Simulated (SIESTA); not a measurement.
**LuBi2ClO4 under changes of volume**

One of the cells (16.504 Å³/atom); the others are scaled copies at fixed shape and fractional positions:

```
CELL_PARAMETERS angstrom
3.84852 0.00000 0.00000
0.00000 3.84852 0.00000
0.00000 0.00000 8.91465
ATOMIC_POSITIONS crystal
Bi 0.50000 0.50000 0.28070
Bi 0.50000 0.50000 0.71930
Lu 0.00000 0.00000 0.00000
Cl 0.00000 0.00000 0.50000
O 0.00000 0.50000 0.15200
O 0.50000 0.00000 0.15200
O 0.00000 0.50000 0.84800
O 0.50000 0.00000 0.84800
```

```yaml
Program: SIESTA 5.4.2
Functional: PBE
Potentials_or_basis: PseudoDojo 0.4 standard (PBE files)
Basis: DZP (energy shift 0.003 Ry; two zetas on semicore shells)
Grid_cutoff: 800 Ry
Energy_shift: 0.003 Ry
k_mesh: 7 × 7 × 3
Occupations: fermi-dirac, width 0.05 eV
Spin: no spin polarisation
```

| volume (Å³/atom) | energy over the lowest point (meV/atom) | pressure (GPa) | gap on the mesh (eV) | largest force (eV/Å) |
| --- | --- | --- | --- | --- |
| 15.210 | 87.41 | 16.8 | 1.38 | 2.230 |
| 15.534 | 57.28 | 13.1 | 1.33 | 1.782 |
| 15.857 | 34.26 | 9.8 | 1.28 | 1.378 |
| 16.504 | ? | ? | ? | ? |
| 16.828 | 1.00 | 1.6 | 1.13 | 0.344 |
| 17.152 | 0.00 | -0.5 | 1.08 | 0.295 |

Question: What does the run at 16.504 Å³/atom give?

Answer: Energy over the lowest point 6.71 meV/atom; pressure 4.1 GPa; gap on the mesh 1.18 eV; largest force 0.656 eV/Å.

Worked out: A Birch-Murnaghan fit of order 3 (a polynomial in V^(-2/3)) to the other rows has its minimum at 17.06 Å³/atom with B0 = V·E''(V) = 114 GPa and B' = 4.3 at fixed shape and positions, which overstates the stiffness. It gives 6.70 meV/atom at 16.504 Å³/atom, against the run's 6.71, and -dE/dV = 4.1 GPa, against 4.1. A straight line through the other rows of the gap, of slope -2.5 eV per unit of ln V, gives 1.18 eV, against the run's 1.18.

Energies are extrapolated to zero smearing.

Caveats: spin-orbit coupling is left out, which as a rule narrows the gap of such compounds by several tenths of an eV; an odd mesh through Γ misses points on the zone boundary, where band edges often lie; the basis of atomic orbitals isn't converged, which shifts pressures, moduli and gaps; forces of over 1 eV/Å show positions far from the minimum, so gaps and moduli don't describe the material at rest (some runs).

Run times: 6 timed runs behind this (PBE single point; inputs of 8 atoms) needed 3.1 to 3.5 min of wall time each (median 3.4 min), on one thread of Intel Xeon 6975P-C (Granite Rapids). Launch command of the longest: `siesta LuBi2ClO4.fdf > LuBi2ClO4.out 2>&1`. The hosts were shared with other jobs.
